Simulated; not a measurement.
Crystal: TiAu.

```
Au Ti
1.0
     4.61507    0.00000    0.00000
     0.00000    2.95519    0.00000
     0.00000    0.00000    4.94751
Au Ti
2 2
Cartesian
  3.4613 1.4776 3.3440
  1.1538 1.4776 1.6035
  3.4613 0.0000 0.8896
  1.1538 0.0000 4.0579
```

The cell is a database's computed one.

Base run:

```yaml
Program: an electronic-structure code
Functional: PBEsol
Potentials_or_basis: built-in PAW
Cutoff: 420 eV
Density_cutoff: 1680 eV
k_mesh: 6 × 9 × 6
Occupations: fermi-dirac, width 0.05 eV
Spin: no spin polarisation
```

Its results: band gap on the k mesh none (metal or under the smearing width); pressure -5.9 GPa; largest force 0.330 eV/Å.

Q: The run is repeated on the same cell with these changes: functional from PBEsol to LDA. What comes out?

A: Band gap on the k mesh none (metal or under the smearing width); pressure -10.3 GPa; largest force 0.334 eV/Å.

LDA binds more tightly than PBEsol, so the same cell stands under less pressure.

Caveats: the PAW data sets come from PBE, with cores solved anew for the run's functional, which leaves a small shift of forces and pressure.

Not every run made on this cell is shown here.

Wall-clock times with 4 atoms in the input: LDA band structure, 9.4 s on 2 threads of Intel Xeon Platinum 8259CL (Skylake/Cascade Lake); PBEsol band structure, 11 s on 2 threads of Arm Neoverse V2. The times give a sense of scale, and aren't a controlled comparison. The hosts were shared, and the program was a development build.
